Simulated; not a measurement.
Crystal: TiPd.

```
CELL_PARAMETERS angstrom
2.81471 0.00000 0.00000
0.00000 2.81471 0.00000
0.00000 0.00000 3.86576
ATOMIC_POSITIONS crystal
Pd 0.50000 0.50000 0.50000
Ti 0.00000 0.00000 0.00000
```

The cell comes from a database or a generator and needn't be the stable form of this composition.

Base run:

```yaml
Program: an electronic-structure code
Functional: PBEsol
Potentials_or_basis: all-electron LAPW, non-relativistic
Cutoff: 254 eV (chosen from the basis error)
Basis_error_allowed: 0.001 eV/atom
k_mesh: 9 × 9 × 7
Occupations: fermi-dirac, width 0.05 eV
Spin: no spin polarisation
```

Its results: pressure 1.5 GPa.

The run is repeated on the same cell with these changes: potentials or basis from all-electron LAPW, non-relativistic to all-electron LAPW, scalar-relativistic. What comes out?

Pressure -4.0 GPa.

Caveats: relativity is left out, which matters for the heavier elements (some runs).

Run times: of two timed runs behind this (PBEsol band structure; inputs of 2 atoms), the shorter took 16 s of wall time and the longer 17 s, on one thread of AMD EPYC 7R13 (Zen 3). The hosts were shared, so the times are rough. The program was a development build.
